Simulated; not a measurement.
MnIr under changes of volume

One of the cells (12.885 Å³/atom); the others are scaled copies at fixed shape and fractional positions:

```
Ir Mn
1.0
     1.32460    0.76476    4.23986
    -1.32460    0.76476    4.23986
     0.00000   -1.52951    4.23986
Ir Mn
1 1
Direct
  0.00000 0.00000 0.00000
  0.50000 0.50000 0.50000
```

The cell comes from a database or a generator and needn't be the stable form of this composition.

```yaml
Program: an electronic-structure code
Functional: PBEsol
Potentials_or_basis: built-in PAW
Cutoff: "420 eV (not typed: the program's choice for these potentials)"
k_mesh: 12 × 12 × 12
Occupations: fermi-dirac, width 0.05 eV
Spin: collinear spin, ferromagnetic start
Starting_moments: "[0.6, 4.0] μB"
```

```csv
volume (Å³/atom),energy over the lowest point (meV/atom),pressure (GPa),moment (μB per cell)
12.112,?,?,?
12.369,1.09,3.8,0.89
12.627,0.00,-2.3,1.06
12.885,8.33,-7.8,1.19
13.143,24.89,-12.6,1.32
13.400,48.68,-16.6,1.46
13.658,78.29,-20.0,1.62
```

What does the run at 12.112 Å³/atom give?

Energy over the lowest point 12.52 meV/atom; pressure 10.2 GPa; moment 0.60 μB per cell.

Worked out: A Birch-Murnaghan fit of order 3 (a polynomial in V^(-2/3)) to the other rows has its minimum at 12.53 Å³/atom with B0 = V·E''(V) = 305 GPa and B' = 6.2 at fixed shape and positions, which overstates the stiffness. It gives 13.29 meV/atom at 12.112 Å³/atom, against the run's 12.52, and -dE/dV = 11.4 GPa, against 10.2. A parabola through the other rows of the moment, of slope 0.556 μB per Å³/atom there, extrapolates to 0.76 μB, against the run's 0.60.

Energies are extrapolated to zero smearing.

Caveats: the PAW data sets come from PBE, with cores solved anew for the run's functional, which leaves a small shift of forces and pressure; the moment fell far below its start of 4 μB, so a state of higher moment may lie lower in energy (some runs).

Timing: 7 timed runs behind this (PBEsol single point; inputs of 2 atoms) took 21 to 38 s of wall time each (median 35 s), on one thread of Intel Xeon at 2.3 GHz. Launch command: `dft run input.yaml --threads 1 --pin off --max-ram 3584MiB --backend cpu --events-out ev --progress --plain --runs-dir out`. The hosts were shared, and the program was a development build.
